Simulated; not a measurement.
Crystal: BaGaGeH.

```
Ba Ge Ga H
1.0
     4.33440    0.00000    0.00000
    -2.16720    3.75370    0.00000
     0.00000    0.00000    5.18950
Ba Ge Ga H
1 1 1 1
Direct
  0.00000 0.00000 0.00000
  0.33333 0.66667 0.44370
  0.66667 0.33333 0.54320
  0.66667 0.33333 0.87300
```

Base run:

```yaml
Program: an electronic-structure code
Functional: PBEsol
Potentials_or_basis: built-in PAW
Cutoff: "420 eV (not typed: the program's choice for these potentials)"
k_mesh: 7 × 7 × 5
Occupations: gaussian, width 0.05 eV
Spin: no spin polarisation
```

Its results: band gap on the k mesh 0.53 eV, direct; pressure -1.3 GPa; largest force 0.151 eV/Å.

Question: The run is repeated on the same cell with these changes: functional from PBEsol to PBE. What comes out?

Answer: Band gap on the k mesh 0.53 eV, direct; pressure 1.4 GPa; largest force 0.182 eV/Å.

PBE binds less tightly than PBEsol, so the same cell stands under more pressure.

Caveats: odd divisions of the mesh miss points on the zone boundary, where band edges often lie, so the gap on the mesh can be too wide; spin-orbit coupling is left out, which moves the levels of the heavy elements; the PAW data sets come from PBE, with cores solved anew for the run's functional, which leaves a small shift of forces and pressure (some runs).

A k mesh can miss the band edges.

Wall-clock times with 4 atoms in the input: PBEsol single point, 2.8 s; PBE single point, 3.6 s. They ran on 2 threads of Intel Xeon Platinum 8375C (Ice Lake). Launch command: `dft run input.yaml --threads 2 --pin off --max-ram 5632MiB --backend cpu --events-out ev --progress --plain --runs-dir out`. This isn't a like-for-like benchmark. The hosts were shared, so the times are rough. The program was a development build.
